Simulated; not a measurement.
# Zr: the effect of functional

The system is Zr.

```
Zr
1.0
    -1.77305    1.77305    1.77305
     1.77305   -1.77305    1.77305
     1.77305    1.77305   -1.77305
Zr
1
Direct
  0.00000 0.00000 0.00000
```

This isn't the form of Zr at room conditions, which is hcp.

The cell isn't the ideal one: volume scaled by 0.94.

Alike in all runs:

| Item | Value |
| --- | --- |
| Program | unnamed code |
| Task | single point |
| Potentials or basis | built-in PAW |
| k mesh | 10 × 10 × 10 |
| Occupations | fermi-dirac, width 0.05 eV |
| Spin | no spin polarisation |

Problem. One run gave: pressure -5.4 GPa. Which functional did it use?
A. r2SCAN
B. LDA
C. PBEsol

Solution. B.

| functional | cutoff | pressure (GPa) |
| --- | --- | --- |
| LDA | 420 eV (not typed: the program's choice for these potentials) | -5.4 |
| PBEsol | 420 eV (not typed: the program's choice for these potentials) | -2.4 |
| r2SCAN | 500 eV (not typed: the program's choice for these potentials) | 2.3 |

Caveats: the PAW data sets come from PBE, with cores solved anew for the run's functional, which leaves a small shift of forces and pressure.

Wall time of the runs: PBEsol single point, 0.46 s; LDA single point, 0.54 s; r2SCAN single point, 1 s. They ran on 2 threads of Arm Neoverse V2. The times give a sense of scale, and aren't a controlled comparison. The hosts were shared with other jobs. The program was a development build.
